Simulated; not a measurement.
# MnHg (P4/mmm), tetragonal deformation path

All numbers below come from an electronic-structure code, DFT PBEsol, scalar-relativistic, plane waves, PAW. Cutoff 420 eV, Γ-centred 16×16×16 k-points, Gaussian smearing of 0.15 eV. Spin–orbit coupling is left out, which matters for the heavy elements here. Collinear spins, started from moments 4.2, 0.0 μB in atom order; the magnetic state may not be the lowest. Energies are free energies at this smearing, counted from the undisturbed cell; pressure is positive in compression.

The undisturbed cell (as given, not relaxed at this level; it stands at -3.9 GPa, and it needn't be the usual structure):

```
Mn Hg
1.0
     3.28800    0.00000    0.00000
     0.00000    3.28800    0.00000
     0.00000    0.00000    3.31300
Mn Hg
1 1
Direct
  0.50000 0.50000 0.50000
  0.00000 0.00000 0.00000
```

At fixed volume and fractional coordinates, lengths along (0.000, 0.000, 1.000) are scaled against those across it; ρ is that ratio over its starting value. The cell is metallic on the mesh throughout. At ρ = 0.992 the cell becomes cubic (Pm-3m), and there the slope of the energy vanishes by symmetry.

```tsv
ρ	ΔE (meV/atom)	pressure (GPa)	moment (μB/cell)
0.850	17.7	-3.9	3.81
0.920	3.0	-4.0	3.85
1.000	0.0	-3.9	3.87
1.100	1.7	-4.1	3.84
1.200	?	-4.3	?
```

(1) Give the withheld values.

## Answers

(1) ΔE (meV/atom) at ρ = 1.200: 3.2; moment (μB/cell) at ρ = 1.200: 3.81.

Timing: 4 of the runs behind this (PBEsol single point; inputs of 2 atoms) needed 49 to 55 s of wall time each, on one thread of Arm Neoverse V1. Launch command: `dft run input.yaml --threads 1 --pin off --max-ram 2560MiB --backend cpu --events-out ev --progress --plain --runs-dir out`. The hosts were shared, and the program was a development build.
